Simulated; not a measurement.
Crystal: TlBiSe2.

```
CELL_PARAMETERS angstrom
2.14116 1.23620 7.58498
-2.14116 1.23620 7.58498
0.00000 -2.47240 7.58498
ATOMIC_POSITIONS crystal
Bi 0.00000 0.00000 0.00000
Tl 0.50000 0.50000 0.50000
Se 0.26120 0.26120 0.26120
Se 0.73880 0.73880 0.73880
```

The cell comes from a database or a generator and needn't be the stable form of this composition.

Program: an electronic-structure code. Alike in all runs: potentials or basis built-in PAW; cell as given; cutoff (eV) 420.

Problem. Order these runs on this cell by their pressure, lowest first.
A. level PBE; spin off; k mesh 7 × 7 × 7; smearing gaussian 0.011 eV
B. level PBEsol; spin SOC, no magnetisation; k mesh 5 × 5 × 5; smearing fermi-dirac 0.05 eV; points for each segment of the path 14
C. level RPBE; spin off; k mesh 7 × 7 × 7; smearing fermi-dirac 0.05 eV; points for each segment of the path 14

Solution. B (-1.7 GPa), A (1.0 GPa), C (2.7 GPa).

Caveats: the PAW data sets come from PBE, with cores solved anew for the run's functional, which leaves a small shift of forces and pressure (some runs).

Wall times with 4 atoms in the input: PBE single point, 11 s; RPBE band structure, 24 s; PBEsol band structure with spin-orbit coupling, 4.8 min. They ran on 2 threads of AMD EPYC (Zen 3). The times give a sense of scale, and aren't a controlled comparison. The hosts were shared, so the times are rough. The program was a development build.
